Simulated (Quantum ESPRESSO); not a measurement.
SiC (Moissanite 3C):

```
CELL_PARAMETERS angstrom
0.00000 2.17900 2.17900
2.17900 0.00000 2.17900
2.17900 2.17900 0.00000
ATOMIC_POSITIONS crystal
Si 0.00000 0.00000 0.00000
C 0.75000 0.75000 0.75000
```

```yaml
Program: Quantum ESPRESSO 7.5
Task: Wannier functions
Functional: LDA
Potentials_or_basis: PseudoDojo 0.4.1 SR LDA standard
Cutoff: 1116 eV
Density_cutoff: 4463 eV
k_mesh: 6 × 6 × 6
Occupations: fermi-dirac, width 0.05 eV
Spin: no spin polarisation
Form_of_the_LDA_correlation: PW92
Mixing_beta: 0.5
Most_SCF_iterations: 120
SCF_threshold: 4e-10 Ry
k_mesh_for_the_Wannier_functions: 6 × 6 × 6
```

Start: SCDM with an erfc weight, μ = 4.7 eV over the reference level, σ = 2.0 eV, one function for each orbital of the shells Si sp, C sp. The reference level is the Fermi level, or the middle of the gap.

Q: With SCDM with an erfc weight, how many functions result, how localised are they, and how well do they interpolate the bands?

A: 8 functions with spreads from 1.46 to 2.73 Å², 16.8 Å² in all; they miss the direct bands by 39 meV (root mean square).

Wannier functions:
| function | nearest atom | distance (Å) | spread (Å²) | on-site energy from the reference level (eV) |
| --- | --- | --- | --- | --- |
| 1 | 1 Si | 0.84 | 2.73 | 3.41 |
| 2 | 2 C | 0.52 | 1.46 | -2.55 |
| 3 | 2 C | 0.52 | 1.46 | -2.54 |
| 4 | 2 C | 0.52 | 1.46 | -2.55 |
| 5 | 1 Si | 0.84 | 2.73 | 3.41 |
| 6 | 1 Si | 0.84 | 2.73 | 3.41 |
| 7 | 2 C | 0.52 | 1.46 | -2.54 |
| 8 | 1 Si | 0.84 | 2.73 | 3.41 |

Parts of the spread (Å²): invariant 10.84, diagonal 0.591, off-diagonal 5.33, total 16.77. Against the direct bands the interpolation misses by 39 meV (root mean square) and 281 meV at most, for states up to 1 eV over the reference level.

The Quantum ESPRESSO run behind this (2 atoms in its input) took 2.1 min (wall time) on one thread of Arm Neoverse V2. The host was shared with other jobs.
